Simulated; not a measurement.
The following input was run with an electronic-structure code.

```yaml
crystal:
  lattice:
    - [-2.1582104616, 2.1582104616, 3.3113437194]
    - [2.1582104616, -2.1582104616, 3.3113437194]
    - [2.1582104616, 2.1582104616, -3.3113437194]
  atoms:
    - { symbol: B, position: [0.75, 0.25, 0.5] }
    - { symbol: P, position: [0.0, 0.0, 0.0] }
    - { symbol: O, position: [0.3867458052, 0.2680772582, 0.4007982197] }
    - { symbol: O, position: [0.7319227418, 0.1327209615, 0.118668547] }
    - { symbol: O, position: [0.8672790385, 0.9859475855, 0.5992017803] }
    - { symbol: O, position: [0.0140524145, 0.6132541948, 0.881331453] }
basis:
  ecutwfc: 420
kpoints:
  mp_grid: { grid: [8, 8, 8] }
hamiltonian:
  xc: lda
scf:
  occupations: { method: gaussian, width: 0.02 }
output:
  forces: true
  stress: true
  eigenvalues: true
  write_density: true
  write_potential: true
  elf: true
  volumetric_format: npy
relax:
  adjacent_minimum: "off"
  f_tol: 0.005
  max_steps: 80
  cell: { stress_tol: 0.05 }
```

Launched with
```bash
dft run input.yaml --threads 2 --pin off --max-ram 5120MiB --backend cpu --events-out ev --progress --plain --runs-dir out
```

The calculation used DFT LDA, scalar-relativistic, plane waves, PAW.

Part of what the program printed, abridged (final results; tables in files aren't shown):

```
SCF 4 converged in 4 iterations: F = -3101.057648 eV  dr2 = 4.85e-11
SCF converged after 4 iterations
Free energy (F): -3101.057648 eV
Harris-Foulkes:  -3101.057648 eV  (|F-HF|=3.18e-11)
Internal energy: -3101.057648 eV  (E = F + TS)
E sigma→0 (E₀):  -3101.057648 eV
Fermi energy:    6.531013 eV
--- Per-component energies (eV) ---
  E_band       = -144.491462
  E_kinetic    = 838.285247
  E_local      = -1965.621663  (includes V_loc(G=0)·N_el)
  E_nonlocal   = 244.543274
  E_hartree    = 687.920845
  E_xc         = -384.564320
  E_vxc        = -473.831989  (∫ρ·V_xc dr)
  E_paw        = -1205.483418  (= ΣΔE_a)
  E_vpaw       = -163.718579  (= ΣTr[D̂ρ^β])
  E_aug_tail   = 0.010400  (compensation charges beyond the density's cutoff)
  E_ewald      = -1316.698886
  E_core_change = 0.550872  (= ΣΔE_core)
  E_smearing   =  0.000000  (= −TS)
--- Forces (eV/Å), atoms counted from 1 ---
  atom   1  B      0.00000000     0.00000000     0.00000000
  atom   2  P      0.00000000     0.00000000     0.00000000
  atom   3  O     -0.00076141     0.00238601     0.00062413
  atom   4  O      0.00238601     0.00076141    -0.00062413
  atom   5  O      0.00076141    -0.00238601     0.00062413
  atom   6  O     -0.00238601    -0.00076141    -0.00062413
--- Stress (GPa, compression-positive) ---
       -0.031446       0.000001       0.000000
       -0.000001      -0.031446       0.000000
        0.000000       0.000000      -0.025454
  P = ⅓ Tr σ = -0.0294 GPa (-0.294 kbar)
--- Band table (eV; the first three rows and the last of 78) ---
  k-point 0: bands = ["-18.2526", "-14.7614", "-14.7614", "-14.5404", "-8.0150", "-4.3524", "-4.3524", "-3.6816", "-0.5705", "0.4556", "1.1385", "1.5868", "1.5868", "1.7300", "2.5516", "2.5516", "10.2538", "11.1778", "13.5876", "13.5876", "14.9583", "16.7237"]
  k-point 1: bands = ["-18.1561", "-14.9399", "-14.7816", "-14.5695", "-7.8182", "-4.5190", "-4.2151", "-3.5192", "-0.6718", "0.5546", "1.1246", "1.3788", "1.5550", "1.6351", "2.5517", "2.5882", "10.6629", "11.4159", "13.3929", "13.5422", "14.8261", "16.2977"]
  k-point 2: bands = ["-17.8803", "-15.3888", "-14.8266", "-14.6518", "-7.3016", "-4.8657", "-3.8530", "-3.2260", "-0.8942", "0.5855", "0.7838", "0.9652", "1.4580", "1.8925", "2.5524", "2.6763", "11.5883", "11.9289", "12.9748", "13.6251", "14.6935", "15.9199"]
  k-point 77: bands = ["-17.2379", "-16.2456", "-14.8808", "-14.8808", "-5.5323", "-5.1770", "-3.3454", "-3.3454", "-0.3500", "0.0785", "0.4371", "0.4371", "0.6644", "0.7825", "2.8082", "2.8082", "12.3021", "12.3021", "12.6953", "12.9194", "15.5699", "16.7049"]
--- Relaxed structure (3 steps of the walk, 3 accepted, 1 SCFs on fresh bases) ---
  F+E_penalty+E_count = -3101.05764812 eV   max|allowed force component| = 2.386e-3 eV/Å   (the final SCF, on the basis selected at the relaxed cell)
  cell:  # Å, volume = 61.5858 Å³
    - [-2.15639356, 2.15639356, 3.31103990]
    - [2.15639356, -2.15639356, 3.31103990]
    - [2.15639356, 2.15639356, -3.31103990]
  atoms:
    - { symbol: B, position: [0.75000000, 0.24999999, 0.50000000] }
    - { symbol: P, position: [0.0, 0.0, 0.0] }
    - { symbol: O, position: [0.38675526, 0.26876010, 0.40140361] }
    - { symbol: O, position: [0.73123989, 0.13264351, 0.11799515] }
    - { symbol: O, position: [0.86735648, 0.98535164, 0.59859638] }
    - { symbol: O, position: [0.01464835, 0.61324473, 0.88200484] }
```

The relaxation met its thresholds.

The run took 31 s on 2 threads of Arm Neoverse V1, on a shared host, peak memory 0.42 GiB.